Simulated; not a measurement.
# Levels of theory for H4NI (P4/nmm)

All numbers come from a PAW code. The values are computed, non-magnetic, and not measurements.

The cell is H4NI (P4/nmm) from a database of computed structures; cell and atoms were relaxed with r2SCAN+rVV10. Space group P4/nmm (No. 129), tetragonal; a = 6.066 Å, c = 4.318 Å in the conventional setting, 13.24 Å³ an atom. Around H lie 1 N at 1.03 Å and 1 I at 2.63 Å; around I lie 4 H at 2.63 Å; around N lie 4 H at 1.03 Å.

```cif
data_structure
_symmetry_space_group_name_H-M 'P4/nmm:1'
_symmetry_Int_Tables_number 129
_cell_length_a 6.0659
_cell_length_b 6.0659
_cell_length_c 4.3180
_cell_angle_alpha 90.000
_cell_angle_beta 90.000
_cell_angle_gamma 90.000
_cell_volume 158.88
loop_
_atom_site_label
_atom_site_type_symbol
_atom_site_symmetry_multiplicity
_atom_site_Wyckoff_symbol
_atom_site_fract_x
_atom_site_fract_y
_atom_site_fract_z
_atom_site_occupancy
H1 H 8 i 0.36084 0.50000 0.13784 1
I1 I 2 c 0.00000 0.50000 0.47508 1
N1 N 2 a 0.50000 0.50000 0.00000 1
```

Relaxed lattice by functional, symmetry kept:
```
  functional  k mesh  a (Å)  c (Å)  volume (Å³/atom)
  PBE-D3(BJ)   4×4×6  6.057  4.368             13.35
r2SCAN+rVV10   4×4×6  6.066  4.318             13.24
```

On this one geometry the levels give:
```json
{"level": "PBE", "k mesh": "4×4×6", "gap (eV)": "3.67", "kind": "direct", "edges": "Γ", "least direct gap (eV)": "3.67"}
{"level": "PBE+SOC", "k mesh": "4×4×6", "gap (eV)": "3.53", "kind": "direct", "edges": "Γ", "least direct gap (eV)": "3.53"}
{"level": "r2SCAN", "k mesh": "4×4×6", "gap (eV)": "4.24", "kind": "direct", "edges": "Γ", "least direct gap (eV)": "4.24"}
{"level": "HSE06", "k mesh": "4×4×4", "gap (eV)": "4.71", "kind": "direct", "edges": "Γ", "least direct gap (eV)": "4.71"}
{"level": "PBE0", "k mesh": "4×4×4", "gap (eV)": "5.39", "kind": "direct", "edges": "Γ", "least direct gap (eV)": "5.39"}
```
PBE: smearing of 0.02 eV; the others have fixed occupations.
Wave cutoffs: 420 eV, 500 eV (r2SCAN).

HSE06 gives a direct gap of 4.71 eV at Γ. Spin-orbit coupling changes the PBE gap by -0.14 eV, to 3.53 eV.

r2SCAN covers 54 % of the step from PBE to HSE06. For gaps to 0.1 eV, spin-orbit coupling (up to 0.14 eV here) has to be included. All these functionals give a gap of the same kind, direct.

Only the levels marked +SOC include spin-orbit coupling.

The meshes of the hybrids are coarse, so their gaps aren't converged to the digits shown.

Run times: 7 timed runs behind this (inputs of 12 atoms) took 4.7 to 94 s of wall time each (median 31 s), on one NVIDIA H100 GPU, with 2 threads of AMD EPYC 7R13 (Zen 3). For example: PBE band structure, 21 s; r2SCAN single point, 28 s; PBE-D3(BJ) relaxation, 31 s; r2SCAN+rVV10 relaxation, 33 s; HSE06 single point, 86 s; PBE0 single point, 94 s. This isn't a like-for-like benchmark. The hosts were shared, so the times are rough. The program was a development build.
